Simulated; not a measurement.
# MgCdTe$_{2}$: computed properties

Method: DFT PBE, scalar-relativistic, plane waves, PAW.

Cutoff 420 eV; k points 6×6×6 on the computed 4-atom cell (Γ-centred); Gaussian smearing, width 0.02 eV; no spin polarisation.

The structure is relaxed at this level of theory with its symmetry kept, and needn't be the ground state of this composition.

Space group R3m (No. 160), trigonal, a = 4.646 Å, c = 22.677 Å. Around Mg lie 4 Te at 2.82 Å; Cd is surrounded by 4 Te at 2.86 Å; around Te on its first site lie 3 Mg at 2.82 Å and 1 Cd at 2.86 Å; Te on its second site has 1 Mg at 2.82 Å and 3 Cd at 2.86 Å.

- Volume per atom: 35.33 Å³
- Formation energy from the elements' standard states (uncorrected): -0.670 eV/atom
- Kohn–Sham band gap: 1.24 eV, direct at Γ
- Orbital (Löwdin) character of the top 1 eV of the valence band: Te 5p 94 %
- Orbital (Löwdin) character of the lowest 1 eV of the conduction band: Cd 5s 45 %, Te 5p 26 %, Te 5s 15 %, Mg 3s 10 %, unprojected 5 %
- Electron masses at the edge by direction of the standard setting (m_e; one valley, along these axes only; no spin-orbit coupling): x: 0.10; y: 0.10; z: 0.13
- Hole masses at the edge by direction of the standard setting (m_e; one valley, along these axes only; no spin-orbit coupling): x: 0.89, 0.10; y: 0.89, 0.10; z: 2.0, 2.0
- Bader charge by site (e): Mg (1 in the cell) 1.53, Cd (1 in the cell) 0.53, Te (1 in the cell) -1.28, Te (1 in the cell) -0.78

Spin-orbit coupling is left out, which matters for the bands of heavy elements.

It was relaxed from a Materials Project cell. Kohn–Sham gaps at this level usually fall short of measured ones. Löwdin shares on free-atom orbitals overweight diffuse shells in the empty bands.

Wall time of the runs with 4 atoms in the input, where recorded: PBE cell relaxation, 89 s; PBE single point, 1.8 min. They ran on one thread of Intel Xeon Platinum 8375C (Ice Lake). Launch command: `dft run input.yaml --threads 1 --pin off --max-ram 2560MiB --backend cpu --events-out ev --progress --plain --runs-dir out`. Each time covers all that its run computed. The hosts were shared, so the times are rough. The program was a development build.
